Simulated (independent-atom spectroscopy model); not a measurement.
Simulated ion backscattering from a thin film (Rutherford cross sections with L'Ecuyer screening, mean atomic weights, no energy loss or resonances); ideal resolution, and atoms about as light as the ion give no peak. Conditions: 1.5 MeV ⁴He ions, scattering angle 170°.

Task: Which composition gives this spectrum?

```tsv
energy (keV)	relative intensity
895	9.2
1008	8.3
1306	100.0
```

In this model the signal per atom, relative to the largest, is 0.0917 for the peak at 895, 0.165 for the peak at 1008, 1.00 for the peak at 1306.

A. Ca₂InP
B. Ca₂In₃P₂
C. CaIn₂P₂
D. Ca₃InP₃

Result: C. Assignments: 895 P, 1008 Ca, 1306 In. Intensity over signal per atom gives P 9.2/0.0917 ≈ 100, Ca 8.3/0.165 ≈ 50, In 100.0/1.00 ≈ 100, in the ratio 2 : 1 : 2.
